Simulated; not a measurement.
ZnAg:

```xyz
2
Lattice="3.1560 0.0000 0.0000 0.0000 3.1560 0.0000 0.0000 0.0000 3.1560" Properties=species:S:1:pos:R:3 pbc="T T T"
Ag    0.0000    0.0000    0.0000
Zn    1.5780    1.5780    1.5780
```

| Item | Value |
| --- | --- |
| Program | unnamed code |
| Task | single point |
| Functional | PBE |
| Potentials or basis | all-electron LAPW, scalar-relativistic |
| Cutoff | 261 eV (chosen from the basis error) |
| Basis error allowed | 0.001 eV/atom |
| k mesh | 8 × 8 × 8 |
| Occupations | fermi-dirac, width 0.05 eV |
| Spin | no spin polarisation |

On this cell: pressure 2.8 GPa; largest force zero by symmetry; band gap on the k mesh none (metal or under the smearing width).

The same run follows on a disturbed copy (atoms moved at random, drawn with an rms of 0.05 Å):

```
Ag Zn
1.0
     3.15600    0.00000    0.00000
     0.00000    3.15600    0.00000
     0.00000    0.00000    3.15600
Ag Zn
1 1
Cartesian
  -0.0288 0.0049 0.0486
  1.6104 1.5976 1.5658
```

Task: What changes?

Result: The energy (extrapolated to zero smearing) moves by +7.1 meV/atom; pressure 3.1 GPa; largest force 0.325 eV/Å; band gap on the k mesh none (metal or under the smearing width).

Forces on the atoms (eV/Å):
```
Ag   0.227  0.055 -0.226
Zn  -0.227 -0.055  0.226
```

Stress tensor (GPa, compression positive):
```
 3.08  0.07 -0.29
 0.07  3.22 -0.07
-0.29 -0.07  3.08
```

The runs don't all hold the same shells in valence.

Timing: of two timed runs behind this (PBE single point; inputs of 2 atoms), the shorter took 13 s of wall time and the longer 1.9 min, on one thread of Intel Xeon Platinum 8488C (Sapphire Rapids). Launch command: `dft run input.yaml --threads 1 --pin off --max-ram 3072MiB --backend cpu --events-out ev --progress --plain --runs-dir out`. The hosts were shared, and the program was a development build.
